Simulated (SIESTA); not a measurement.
ZrO2:

```
Zr O
1.0
     5.26000    0.00000    0.00000
     0.00000    5.06800    0.00000
     0.00000    0.00000    5.07700
Zr O
4 8
Direct
  0.53000 0.73300 0.25000
  0.47000 0.26700 0.75000
  0.03000 0.26700 0.25000
  0.97000 0.73300 0.75000
  0.72900 0.46300 0.50000
  0.27100 0.53700 0.00000
  0.22900 0.53700 0.50000
  0.77100 0.46300 0.00000
  0.86100 0.93200 0.39400
  0.13900 0.06800 0.89400
  0.36100 0.06800 0.39400
  0.63900 0.93200 0.89400
```

Measurements of this composition are mostly on another form, of space group No. 14.

Base run:

* Program: SIESTA 5.4.2
* Functional: PBE
* Potentials or basis: PseudoDojo 0.4 standard (PBE files)
* Basis: SZ (energy shift 0.003 Ry)
* Grid cutoff: 800 Ry
* Energy shift: 0.003 Ry
* k mesh: 4 × 4 × 4
* Occupations: fermi-dirac, width 0.05 eV
* Spin: no spin polarisation

Its results: band gap on the k mesh 2.95 eV, indirect (least direct gap 3.13 eV); pressure 7.7 GPa; largest force 0.484 eV/Å.

Q: The run is repeated on the same cell with these changes: basis from SZ (energy shift 0.003 Ry) to DZP (energy shift 0.003 Ry; two zetas on semicore shells). What comes out?

A: Band gap on the k mesh 3.66 eV, indirect (least direct gap 3.79 eV); pressure 11.7 GPa; largest force 0.283 eV/Å.

Caveats: the basis of atomic orbitals isn't converged, which shifts pressures, moduli and gaps; the basis has no polarisation orbitals (some runs).

Timing: of two timed runs behind this (PBE band structure; inputs of 12 atoms), the shorter took 67 s of wall time and the longer 4.1 min, on one thread of Intel Xeon Platinum 8488C (Sapphire Rapids). Launch command of the longer: `siesta ZrO2.fdf > ZrO2.out 2>&1`. The hosts were shared with other jobs.
